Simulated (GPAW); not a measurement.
Runs of GPAW 26.7.0 on CdSnAs2. The structure is tetragonal, space group I-42d (No. 122). Conventional cell: a = 6.146 Å, b = 6.146 Å, c = 12.042 Å, α = 90.00°, β = 90.00°, γ = 90.00°. Around Sn (site symmetry -4) lie 4 As at 2.63 Å. Around Cd (site symmetry -4) lie 4 As at 2.66 Å. As (site symmetry 2) is surrounded by 2 Sn at 2.63 Å and 2 Cd at 2.66 Å. The cell is a database's computed one.

```csv
task,level,potentials or basis,smearing,response ecut,maxiter,response k mesh,response bands,kernels,gap on the mesh (eV),pressure (GPa),largest force (eV/Å)
dielectric tensor,LDA,"the program's PAW data sets (release 1.2.1) made for this functional, pw",fermi-dirac 0.001 eV,80 eV,150,5 × 5 × 5,100,"["RPA", "LR0.3", "Bootstrap"]",0.12,-,-
dielectric tensor,PBEsol,"PAW data sets generated in the run's folder for this functional, pw",fermi-dirac 0.001 eV,80 eV,150,5 × 5 × 5,100,"["RPA", "LR0.1", "ALDA_X"]",(b),-,-
single point,LDA,"the program's PAW data sets (release 1.2.1) made for this functional, pw",fermi-dirac 0.05 eV,-,120,-,-,-,0.12,-3.4,0.19
single point,PBEsol,"PAW data sets generated in the run's folder for this functional, pw",fermi-dirac 0.05 eV,-,120,-,-,-,0.12,(a),0.16
```

Alike in all rows: no spin polarisation; cell as given; k mesh 4 × 4 × 4; cutoff (eV) 450.

Problem. Fill in the values left out.

Solution. (a) -1.7; (b) 0.11.

Caveats: spin-orbit coupling is left out, which moves the levels of the heavy elements; the dielectric constant isn't converged in the k mesh (some runs); the long-wavelength limit can be off by several per cent where d states take part (some runs); the gap is small at this level, which inflates the dielectric constant (some runs); an odd mesh through Γ misses points on the zone boundary, where band edges often lie (some runs); the cutoff is short for stress and forces, so pressures can be off by a GPa or more (some runs).

A k mesh can miss the band edges, and the runs leave out spin-orbit coupling on As, Cd, Sn.

Not every run made on this cell is shown here.

Run times: 4 timed runs behind this (inputs of 8 atoms) took 55 s to 22 min of wall time each, on one thread of Intel Xeon 6975P-C (Granite Rapids). For example: LDA single point, 55 s; PBEsol single point, 62 s. Each time covers all that its run computed. The hosts were shared with other jobs.
